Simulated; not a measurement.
Input of a run:

Contents of input:

```
crystal:
  lattice:
    - [3.99, 0.0, 0.0]
    - [0.0, 3.99, 0.0]
    - [0.0, 0.0, 5.01]
  atoms:
    - { symbol: Pb, position: [0.5, 0.0, 0.76] }
    - { symbol: Pb, position: [0.0, 0.5, 0.24] }
    - { symbol: O, position: [0.5, 0.5, 0.0] }
    - { symbol: O, position: [0.0, 0.0, 0.0] }
hamiltonian:
  xc: hse06
  pseudopotentials: { kind: paw }
kpoints:
  mp_grid: { grid: [4, 4, 4] }
scf:
  occupations: { method: fermi_dirac, width: 0.05 }
output:
  forces: true
  stress: true
  eigenvalues: true
relax:
  f_tol: 0.01
  max_steps: 40
  cell: { stress_tol: 0.05 }
```

Problem. Estimate the space group after relaxing (to 0.05 Å).

Solution. P4/nmm (No. 129).

Problem. Estimate the relaxed cell.

Solution. a = 3.981 Å, b = 3.981 Å, c = 5.618 Å, α = 90.00°, β = 90.00°, γ = 90.00°.

Problem. Predict the relaxed volume.

Solution. 22.25 Å³/atom.

Problem. Estimate the band gap on the k mesh.

Solution. 2.58 eV, indirect (least direct gap 2.82 eV).

Final structure:
```
Pb O
1.0
     3.98071    0.00000    0.00000
     0.00000    3.98071    0.00000
     0.00000    0.00000    5.61758
Pb O
2 2
Direct
  0.50000 0.00000 0.78990
  0.00000 0.50000 0.21010
  0.50000 0.50000 0.00000
  0.00000 0.00000 0.00000
```

Caveat: the plane-wave basis is chosen anew once the cell has moved, so the energies of steps on either side of that aren't comparable; spin-orbit coupling is left out, which as a rule narrows the gap of such compounds by several tenths of an eV; the PAW data sets come from PBE, with cores solved anew for the run's functional, which leaves a small shift of forces and pressure. Zero-point motion and thermal expansion aren't in these numbers.

Timing: a run of the HSE06 cell relaxation behind this (4 atoms in its input) took 2.9 min of wall time on one NVIDIA H100 GPU, with 2 threads of AMD EPYC 7R13 (Zen 3). The host was shared, and the program was a development build.
